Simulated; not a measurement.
# TiRh: a hydrostatic pressure series

One table from this session's results is given with a row withheld; the runs are named, their logs left out.

Computed with an electronic-structure code (DFT PBEsol, scalar-relativistic, plane waves, PAW, unless a step's input says otherwise).

1 further run of the same task is left out (set aside as unsound or not needed).

### The system as given

It takes space group P4/mmm (No. 123, tetragonal). Conventional cell: a = 2.926 Å, b = 2.926 Å, c = 3.370 Å, α = 90.00°, β = 90.00°, γ = 90.00°. Ti (site symmetry 4/mmm) is surrounded by 8 Rh at 2.67 Å and 4 Ti at 2.93 Å. Around Rh (site symmetry 4/mmm) lie 8 Ti at 2.67 Å and 4 Rh at 2.93 Å.

As a file:

```cif
data_structure
_symmetry_space_group_name_H-M 'P 1'
_symmetry_Int_Tables_number 1
_cell_length_a 2.9264
_cell_length_b 2.9264
_cell_length_c 3.3702
_cell_angle_alpha 90.000
_cell_angle_beta 90.000
_cell_angle_gamma 90.000
_cell_volume 28.86
loop_
_atom_site_label
_atom_site_type_symbol
_atom_site_fract_x
_atom_site_fract_y
_atom_site_fract_z
_atom_site_occupancy
Ti1 Ti 0.50000 0.50000 0.50000 1
Rh1 Rh 0.00000 0.00000 0.00000 1
```

This cell was relaxed beforehand with the same method: volume 14.43 Å³/atom, gap on the mesh none (metal).

The first run:

Input file input.yaml:

```yaml
crystal:
  lattice:
    - [2.9541707909, 0.0, 0.0]
    - [0.0, 2.9541707909, 0.0]
    - [0.0, 0.0, 3.4022513319]
  atoms:
    - { symbol: Ti, position: [0.5, 0.5, 0.5] }
    - { symbol: Rh, position: [0.0, 0.0, 0.0] }
basis:
  ecutwfc: 420
kpoints:
  mp_grid: { grid: [14, 14, 12] }
hamiltonian:
  xc: pbesol
scf:
  occupations: { method: gaussian, width: 0.1 }
output:
  forces: true
  stress: true
  eigenvalues: true
relax:
  adjacent_minimum: "off"
  f_tol: 0.008
  max_steps: 50
  cell: { stress_tol: 0.08, p_target: -3.0 }
```

On the command line:

```sh
$ dft run input.yaml --threads 1 --pin off --max-ram 2560MiB --backend cpu --events-out ev --progress --plain --runs-dir out
```

Steps of the session up to this table: -3 GPa; 3 GPa; 8 GPa; Relaxing at 15 GPa; 30 GPa; Target pressure 60 GPa.

One table of the session follows, with a row left open; its other results are not shown here.

It belongs to the step «Volume, cell and gap against pressure». Lengths are those of the vectors of the cell that was run:

| P (GPa) | V (Å³/atom) | a (Å) | b (Å) | c (Å) | ΔH (eV/atom) |
| --- | --- | --- | --- | --- | --- |
| -3 | 14.65 | 2.941 | 2.941 | 3.387 | -0.272 |
| 0 | 14.43 | 2.926 | 2.926 | 3.370 | 0.000 |
| 3 | 14.24 | 2.913 | 2.913 | 3.355 | 0.268 |
| 8 | 13.93 | 2.892 | 2.892 | 3.331 | 0.708 |
| 15 | 13.56 | 2.866 | 2.866 | 3.301 | 1.308 |
| 30 | ? | ? | ? | ? | ? |
| 60 | 11.94 | 2.738 | 2.738 | 3.184 | 4.864 |

Estimate the missing values for P (GPa) = 30.

Worked estimate for «V (Å³/atom)». A straight line through the neighbours (15, 13.56) and (60, 11.94) gives 13.56 + (11.94 − 13.56) × (30 − 15) / (60 − 15) = 13.02; a parabola fitted to 3 rows on both sides gives 12.87.

**Answer.** V (Å³/atom): 12.90; a (Å): 2.819; b (Å): 2.819; c (Å): 3.247; ΔH (eV/atom): 2.545. In «V (Å³/atom)» the line misses by +0.12 and the parabola by -0.03.

ΔH is E + PV over the energy at zero pressure; a, b and c are the vectors of the computed cell. 

Run times: 7 timed runs behind this (inputs of 2 atoms) took 24 to 41 s of wall time each (median 25 s), on one thread of Arm Neoverse V2. For example: PBEsol cell relaxation, 34 s. The hosts were shared with other jobs. The program was a development build.
